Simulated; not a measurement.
The system is MgPd.

```
CELL_PARAMETERS angstrom
3.16000 0.00000 0.00000
0.00000 3.16000 0.00000
0.00000 0.00000 3.16000
ATOMIC_POSITIONS crystal
Pd 0.50000 0.50000 0.50000
Mg 0.00000 0.00000 0.00000
```

```yaml
Program: an electronic-structure code
Task: single point
Functional: PBE
Potentials_or_basis: built-in PAW
Cutoff: "420 eV (not typed: the program's choice for these potentials)"
k_mesh: 8 × 8 × 8
Occupations: fermi-dirac, width 0.05 eV
Spin: no spin polarisation
```

On this cell: pressure 2.7 GPa; largest force zero by symmetry; band gap on the k mesh none (metal or under the smearing width).

The same run follows on a disturbed copy (atoms moved at random, drawn with an rms of 0.05 Å):

```
Pd Mg
1.0
     3.16000    0.00000    0.00000
     0.00000    3.16000    0.00000
     0.00000    0.00000    3.16000
Pd Mg
1 1
Direct
  0.49653 0.50663 0.49912
  0.98707 0.00356 0.00154
```

What changes?

The energy (extrapolated to zero smearing) moves by +1.1 meV/atom; pressure 2.8 GPa; largest force 0.141 eV/Å; band gap on the k mesh none (metal or under the smearing width).

Forces on the atoms (eV/Å):
```
Pd  -0.130 -0.042  0.033
Mg   0.130  0.042 -0.033
```

Run times: of two timed runs behind this (PBE single point; inputs of 2 atoms), the shorter needed 0.72 s of wall time and the longer 5.9 s, on 2 threads of Arm Neoverse V1. Launch command: `dft run input.yaml --threads 2 --pin off --max-ram 5120MiB --backend cpu --events-out ev --progress --plain --runs-dir out`. The hosts were shared, and the program was a development build.
